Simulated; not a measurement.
HgF2 with Gd replacing Hg: gradients before and after relaxing the atoms

Start: a supercell of HgF2 (fluorite type, Fm-3m) built from an entry of the Crystallography Open Database (COD), with all atoms left at the host's positions.

Space group Fm-3m (No. 225); a = 11.0800 Å.

```csv
site,Wyckoff,site symmetry,x,y,z
Gd,4a,m-3m,0.0000,0.0000,0.0000
Hg2,24d,m.mm,0.2500,0.2500,0.0000
Hg8,4b,m-3m,0.5000,0.5000,0.5000
F9,32f,.3m,0.1250,0.1250,0.1250
F12,32f,.3m,0.6250,0.3750,0.3750
```

One atom of each set is listed; the run and its k-mesh use a cell of 24 atoms with edges of 7.83, 7.83, 7.83 Å.

Level of theory: DFT, PBE, plane waves and PAW, scalar-relativistic, collinear spin, 420 eV cutoff, Γ-centred 3×3×3 k-points, Fermi–Dirac smearing 0.01 eV, cell charge +1. Start moments as typed (μB): 7 on each Gd, none on the rest.

The largest force at the start is 0.87 eV/Å. Relaxing the ions at fixed cell moves them by 0.089 Å at most (atom 24, F) and 0.055 Å rms.

```tsv
site	moved (Å)	first shell before	first shell after	V_zz before (10²¹ V/m²)	η before
Gd	0.000	8 F at 2.40 Å	8 F at 2.31 Å	0.00	–
Hg2	0.000	8 F at 2.40 Å	8 F at 2.39–2.43 Å	2.22	0.88
F9	0.089	1 Gd at 2.40 Å, 3 Hg at 2.40 Å	1 Gd at 2.31 Å, 3 Hg at 2.43 Å	-0.91	0.00
F12	0.032	4 Hg at 2.40 Å	4 Hg at 2.39–2.43 Å	-0.47	0.00
```

Task: How do the gradients change?

Result: 

```csv
site,V_zz after,η after,change of V_zz
Gd,0.00,–,0.00
Hg2,-2.72,0.58,–
F9,-0.73,0.00,+0.18
F12,-0.58,0.00,-0.11
```

The largest change of V_zz along a kept axis is on F9, from -0.91 to -0.73. The whole tensor moves most on Hg2, by 0.70 along its most changed direction. In per cent, |V_zz| changes by -20 on F (all sites that start above 0.5, bar those whose gradient vanishes or changes sign or whose main axis turns by over 40°). On Hg2 the largest principal value lies along another axis in the second run, so the two V_zz can't be compared directly. Other sites without a gradient aren't listed.

The defect repeats with the cell of 24 atoms, so it feels its images: sites between two images don't show the values beside a lone defect, and zeros or small values of η there can come from the images' arrangement. A uniform background compensates the cell's charge.
Before: Spin–orbit coupling is left out, which by the program's warning shifts gradients at and beside heavy atoms such as Hg by some per cent, and by up to a factor of two. The neighbours have not yet relaxed around the defect (largest force 0.87 eV/Å), so a real crystal will differ.
After: The relaxation keeps the site symmetry m-3m of the start, so the impurity can't leave its site; a start off the site could end lower. Spin–orbit coupling is left out, which by the program's warning shifts gradients at and beside heavy atoms such as Hg by some per cent, and by up to a factor of two. The cell keeps the host's lattice, where the PBE pressure is 5 GPa (in a charged cell this depends on the convention for the mean potential).

Time and hardware: of two timed runs behind this (inputs of 24 atoms), the shorter took 52 s of wall time and the longer 1.7 min, on one thread of Intel Xeon Platinum 8488C (Sapphire Rapids). Launch command: `dft run input.yaml --threads 1 --pin off --max-ram 3072MiB --backend cpu --events-out ev --progress --plain --runs-dir out`. The machines were shared, so the times are rough. The program was a development build.
